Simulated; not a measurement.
MgS: the effect of target pressure

MgS:

```xyz
2
Lattice="0.0000 2.8331 2.8331 2.8331 0.0000 2.8331 2.8331 2.8331 0.0000" Properties=species:S:1:pos:R:3 pbc="T T T"
S     1.4166    1.4166    1.4166
Mg    0.0000    0.0000    0.0000
```

The cell comes from a database or a generator and needn't be the stable form of this composition.

Alike in all runs:

| Quantity | Value |
| --- | --- |
| Program | unnamed code |
| Task | relaxation of cell and atoms |
| Functional | PBEsol |
| Potentials or basis | all-electron LAPW, scalar-relativistic |
| Basis error allowed | 0.001 eV/atom |
| k mesh | 8 × 8 × 8 |
| Occupations | fermi-dirac, width 0.05 eV |
| Spin | no spin polarisation |

Each run relaxes the cell or the atoms first.

**Question.** One run gave: relaxed volume 16.88 Å³/atom; gap on the mesh 3.29 eV. Which target pressure did it use?
A. 0 GPa
B. 5 GPa
C. 30 GPa
D. 20 GPa
E. 10 GPa

**Answer.** C.

```csv
target pressure,relaxed volume (Å³/atom),gap on the mesh (eV)
0 GPa,22.56,3.32
5 GPa,20.94,3.63
10 GPa,19.76,3.56
20 GPa,18.07,3.42
30 GPa,16.88,3.29
```

Caveats: the volume moved by over 15 % (some runs).

A k mesh can miss the band edges.

Timing: 5 timed runs behind this (PBEsol cell relaxation; inputs of 2 atoms) needed 12 to 18 s of wall time each (median 16 s), on one thread of Arm Neoverse V2. Launch command: `dft run input.yaml --threads 1 --pin off --max-ram 3072MiB --backend cpu --events-out ev --progress --plain --runs-dir out`. The hosts were shared with other jobs. The program was a development build.
